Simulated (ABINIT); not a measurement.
Crystal: LuAs.

```
Lu As
1.0
     0.00000    2.83819    2.83819
     2.83819    0.00000    2.83819
     2.83819    2.83819    0.00000
Lu As
1 1
Direct
  0.50000 0.50000 0.50000
  0.00000 0.00000 0.00000
```

The cell is a database's computed one.

- Program: ABINIT 10.8.3 (patched build)
- Task: relaxation of cell and atoms
- Functional: LDA
- Potentials or basis: JTH PAW LDA v2.0
- Cutoff: 626 eV
- k mesh: 6 × 6 × 6
- Occupations: fermi-dirac, width 0.05 eV
- Spin: no spin polarisation

At the start: pressure -5.3 GPa; volume 22.86 Å³/atom.

Problem. Where does the relaxation end?

Solution. Over 5 steps the energy falls by 25.5 meV/atom and the volume is 21.38 Å³/atom (-6.5 %); space group Fm-3m (No. 225, to 0.05 Å).

The path:
| step | energy change (eV) | largest force (eV/Å) | pressure (GPa) | volume (Å³) |
| --- | --- | --- | --- | --- |
| 1 | 0.0000 | 0.0000 | -5.27 | 45.73 |
| 2 | -0.0215 | 0.0000 | -4.11 | 44.99 |
| 3 | -0.0508 | 0.0000 | 0.29 | 42.63 |
| 4 | -0.0509 | 0.0000 | -0.03 | 42.78 |
| 5 | -0.0509 | 0.0000 | 0.00 | 42.77 |

Final structure:
```
CELL_PARAMETERS angstrom
0.00000 2.77558 2.77558
2.77558 0.00000 2.77558
2.77558 2.77558 0.00000
ATOMIC_POSITIONS crystal
Lu 0.50000 0.50000 0.50000
As 0.00000 0.00000 0.00000
```

Time and hardware: the LDA cell relaxation behind this (2 atoms in its input) took 36 s of wall time on 4 MPI ranks of AMD EPYC 9R45 (Zen 5). Command: `mpirun --bind-to none -np 4 abinit run.abi > log 2>&1`. The host was shared with other jobs, which can slow a run.
